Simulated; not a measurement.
Runs of the program on CSO. The structure is trigonal, space group R3m (No. 160). Conventional cell: a = 6.588 Å, b = 6.588 Å, c = 6.071 Å, α = 90.00°, β = 90.00°, γ = 120.00°. S (site symmetry 3m) is surrounded by 1 C at 1.56 Å. O (site symmetry 3m) has 1 C at 1.18 Å as nearest neighbours. Around C (site symmetry 3m) lie 1 O at 1.18 Å. The cell comes from a database or a generator and needn't be the stable form of this composition.

```csv
task,level,potentials or basis,cell,k mesh,cutoff (eV),smearing,atoms under strain,other keys,gap on the mesh (eV),pressure (GPa),largest force (eV/Å)
projected density of states,PBEsol+D3(BJ),JTH PAW,volume scaled by 1.15,7 × 7 × 7,1380,cold 0.05 eV,-,-,4.53,(b),5.28
elastic constants,r2SCAN+rVV10,built-in PAW polarizable,as given,6 × 6 × 6,500,gaussian 0.005 eV,relaxed,scf.occupations.method = gaussian; scf.occupations.width = 0.005; …,5.41,-0.7,-
electrostatic potential,PBEsol,built-in PAW polarizable,as given,7 × 7 × 7,420,tetrahedron,-,scf.occupations.width = left out; scf.occupations.method = tetrahedron,4.91,-0.7,1.07
electrostatic potential,HISS,PseudoDojo stringent (PBE files),volume scaled by 0.92,4 × 4 × 4,1252,gaussian 0.1 eV,-,-,7.11,(a),1.72
```

Alike in all rows: no spin polarisation.

Estimate the missing entries.

(a) 2.5; (b) -7.6.

Caveats: odd divisions of the mesh miss points on the zone boundary, where band edges often lie, so the gap on the mesh can be too wide (some runs); the PAW data sets come from PBE, with cores solved anew for the run's functional, which leaves a small shift of forces and pressure (some runs); forces of over 1 eV/Å show positions far from the minimum, so gaps and moduli don't describe the material at rest (some runs); with tetrahedron occupations forces and stress needn't match the slope of the energy (some runs); the potentials were made for another functional, which shifts forces and pressure (some runs); the thresholds are loose for stress (some runs).

A k mesh can miss the band edges.

Runs at the PBE level aren't shown here.

Run times: 4 timed runs behind this (inputs of 3 atoms) needed 2.8 s to 8 min of wall time each, on 2 threads of Arm Neoverse V1. Launch command: `dft run input.yaml --threads 2 --pin off --max-ram 5120MiB --backend cpu --events-out ev --progress --plain --runs-dir out`. The hosts were shared, and the program was a development build.
